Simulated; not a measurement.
Space group Pm-3m (No. 221). a = 4.551 Å, b = 4.551 Å, c = 4.551 Å, α = 90.00°, β = 90.00°, γ = 90.00°
```json
{"atom": "Cs", "site": "1a", "symmetry": "m-3m", "x": "0.0000", "y": "0.0000", "z": "0.0000"}
{"atom": "I", "site": "1b", "symmetry": "m-3m", "x": "0.5000", "y": "0.5000", "z": "0.5000"}
{"atom": "O", "site": "3d", "symmetry": "4/mm.m", "x": "0.0000", "y": "0.0000", "z": "0.5000"}
```

Equation of state of this CsIO$_{3}$ structure (not necessarily the ground state), with shape and atoms relaxed at each volume where symmetry leaves them free. It has no gap at any of these volumes. These are results of DFT PBE, scalar-relativistic, plane waves, PAW, not measurements.

Plane waves to 420 eV, a k mesh through Γ of 8×8×8 on the computed 5-atom cell and Gaussian smearing (0.10 eV); no spin polarisation.

```tsv
V (Å³/atom)	E − E(largest V) (meV/atom)	P (GPa)
16.586	34.28	9.62
17.151	6.05	6.45
17.717	-11.91	3.84
18.282	-21.45	1.70
18.847	-24.05	-0.01
19.413	-21.36	-1.35
19.978	-14.31	-2.41
20.732	0.00	-3.48
```

Fit a third-order Birch–Murnaghan equation to E(V).

V0 = 18.83 Å³/atom, B0 = 51 GPa, B0' = 6.6.

Spin-orbit coupling is left out, which matters for the bands of heavy elements. Spin polarisation was left out, and a magnetic state may lie lower.

Symmetry holds off the tilts and polar distortions that many cubic perovskites undergo.

Wall time of the runs with 5 atoms in the input, where recorded: PBE single point (7 runs), 4.8 to 5.4 s each; PBE cell relaxation, 35 s. They ran on one thread (processor not recorded). Each time covers all that its run computed. The program was a development build.
